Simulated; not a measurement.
Runs of the program on WS2 (Tungstenite). It takes space group P6_3/mmc (No. 194, hexagonal). The conventional cell has a = 3.180 Å, b = 3.180 Å, c = 12.500 Å, α = 90.00°, β = 90.00°, γ = 120.00°. W (site symmetry -6m2) has 6 S at 2.41 Å as nearest neighbours. Around S (site symmetry 3m) lie 3 W at 2.41 Å.

```tsv
task	level	spin	cell	k mesh	smearing	points for each segment of the path	gap on the mesh (eV)	pressure (GPa)	relaxed volume (Å³/atom)	largest force (eV/Å)
relaxation of cell and atoms	PBEsol+D4	SOC, no magnetisation	relaxed	7 × 7 × 3	gaussian 0.01 eV	-	0.87	0.0	16.92	-
band structure	PBEsol	SOC, no magnetisation	as given	7 × 7 × 3	fermi-dirac 0.05 eV	14	1.05	-2.8	-	0.16
band structure	RPBE	off	as given	10 × 10 × 3	fermi-dirac 0.05 eV	14	(d)	5.0	-	0.21
relaxation of cell and atoms	revPBE+D3(BJ)	off	relaxed	10 × 10 × 3	fermi-dirac 0.05 eV	-	(b)	0.0	16.69	-
relaxation of cell and atoms	RPBE	off	relaxed	10 × 10 × 3	fermi-dirac 0.05 eV	-	(c)	0.0	24.10	-
relaxation of cell and atoms	revPBE+D4	off	relaxed	10 × 10 × 3	fermi-dirac 0.05 eV	-	(a)	0.0	16.87	0.01
```

Alike in all rows: potentials or basis built-in PAW; cutoff (eV) 420.

Question: Fill in the values left out.

Answer: (a) 0.84; (b) 0.80; (c) 1.81; (d) 1.17.

Caveats: the PAW data sets come from PBE, with cores solved anew for the run's functional, which leaves a small shift of forces and pressure; odd divisions of the mesh miss points on the zone boundary, where band edges often lie, so the gap on the mesh can be too wide (some runs); the plane-wave basis is chosen anew once the cell has moved, so the energies of steps on either side of that aren't comparable (some runs); spin-orbit coupling is left out, which moves the levels of the heavy elements (some runs); the k mesh misses the band edges, so the gap on the mesh is wider than the one along the path (some runs); this functional lacks dispersion, which binds the layers, so the pressure and a relaxed spacing across them are unreliable (some runs); the volume moved by over 15 % (some runs).

A k mesh can miss the band edges, and rows without SOC leave out spin-orbit coupling on W.

Runs at the PBE level aren't shown here.

Wall times with 6 atoms in the input: RPBE band structure, 17 s; revPBE+D4 cell relaxation, 32 s; revPBE+D3(BJ) cell relaxation, 34 s; RPBE cell relaxation, 79 s; PBEsol+D4 cell relaxation with spin-orbit coupling, 90 s; PBEsol band structure with spin-orbit coupling, 2.7 min. They ran on 2 threads of Intel Xeon at 2.5 GHz (Skylake/Cascade Lake). Launch command: `dft run input.yaml --threads 2 --pin off --max-ram 5632MiB --backend cpu --events-out ev --progress --plain --runs-dir out`. Each time covers all that its run computed. The hosts were shared, so the times are rough. The program was a development build.
